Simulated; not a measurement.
## SiO2: Mn on a Si site

Theory: DFT PBE, scalar-relativistic, plane waves, PAW. (420 eV cutoff, 2×2×2 k-mesh, Gaussian smearing of 0.01 eV, collinear spin)

Host crystal, relaxed:

```
Si O
1.0
     5.09930    0.00000    0.00000
    -2.54965    4.41613    0.00000
     0.00000    0.00000    8.62857
Si O
4 8
Direct
  0.66667 0.33333 0.93720
  0.66667 0.33333 0.56280
  0.33333 0.66667 0.06280
  0.33333 0.66667 0.43720
  0.00000 0.41738 0.00000
  0.41738 0.41738 0.50000
  0.58262 0.00000 0.50000
  0.58262 0.58262 0.00000
  0.00000 0.58262 0.50000
  0.66667 0.33333 0.75000
  0.33333 0.66667 0.25000
  0.41738 0.00000 0.00000
```

Supercell of 36 atoms, rows in host cell vectors: 0 0 -1; 1 -1 0; -2 -1 0. Atoms relax at the host's cell, keeping the symmetry that the supercell leaves at the site. The cell is small, so energies carry finite-size errors of tenths of an eV. The host's Kohn–Sham gap is 5.45 eV. Atoms are taken from and returned to the elements' standard states.

Defect: Mn on a Si site at (0.667, 0.333, 0.937) of the host cell.

Q: What is the formation energy of the neutral defect?

A: 5.19 eV.

Q: Does the neutral defect carry a moment, and how do its surroundings relax?

A: It changes the cell's moment by 3.00 μB. The nearest neighbours before are 1 O at 1.61 Å, 3 O at 1.62 Å; after relaxation the atoms near the site are 3 O at 1.76 Å, 1 O at 1.79 Å; the largest move is 0.26 Å.

Timing: 5 of the runs behind this (inputs of 2 to 36 atoms) took 1.4 s to 2.6 min of wall time each (median 39 s), on 1 to 10 threads of Arm Neoverse V1 or Intel Xeon Platinum 8259CL (Skylake/Cascade Lake), where recorded. Among them: PBE single point, 4.9 s on 4 threads; PBE relaxation, 2.6 min on 4 threads. This isn't a like-for-like benchmark. Some machines were shared, so the times are rough. The program was a development build.
